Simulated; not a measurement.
How far is PAW off for Cu3Pd?

```yaml
crystal:
  lattice:
    - [3.69700, 0.00000, 0.00000]
    - [0.00000, 3.69700, 0.00000]
    - [0.00000, 0.00000, 3.65900]
  atoms:
    - { symbol: Cu, position: [0.00000, 0.50000, 0.50000] }
    - { symbol: Cu, position: [0.50000, 0.00000, 0.50000] }
    - { symbol: Cu, position: [0.50000, 0.50000, 0.00000] }
    - { symbol: Pd, position: [0.00000, 0.00000, 0.00000] }
```

Atom numbers follow the list: Cu1, Cu2, Cu3, Pd4.

The cell is COD entry 1525112, as deposited and not checked against the literature; nothing was relaxed.

Spin polarisation is left out, and whether a magnetic state lies lower isn't shown here.

Methods: DFT, PBE, PAW with the program's default frozen-core files, scalar-relativistic; DFT, PBE, all-electron LAPW, scalar-relativistic.

For PAW: a Γ-centred 9×9×9 k mesh, Fermi–Dirac smearing of 0.08 eV, cutoff 420 eV, no spin polarisation. LAPW targets a basis error of 0.5 meV/atom. The runs share mesh, smearing and spin set-up. Plane-wave (PAW) pressures include the program's estimate of the Pulay term.

Stress and pressure are positive in compression.

Levels count from the Fermi level.

PAW results:

```
                      quantity     PAW
                pressure (GPa)    4.76
               stress xx (GPa)    4.57
               stress zz (GPa)    5.14
highest filled level at X (eV)  -0.424
  lowest empty level at X (eV)   6.905
highest filled level at Γ (eV)  -0.401
  lowest empty level at Γ (eV)   1.986
highest filled level at M (eV)  -1.619
  lowest empty level at M (eV)   0.005
```

Question: What does LAPW (all electrons) give for the same quantities?

Answer: 
```
                      quantity    LAPW
                pressure (GPa)    4.72
               stress xx (GPa)    4.53
               stress zz (GPa)    5.10
highest filled level at X (eV)  -0.424
  lowest empty level at X (eV)   6.904
highest filled level at Γ (eV)  -0.401
  lowest empty level at Γ (eV)   1.986
highest filled level at M (eV)  -1.618
  lowest empty level at M (eV)   0.005
```

Cost: of two timed runs behind this (inputs of 4 atoms), the shorter took 60 s of wall time and the longer 2.1 min, on one thread (processor not recorded). The program was a development build.
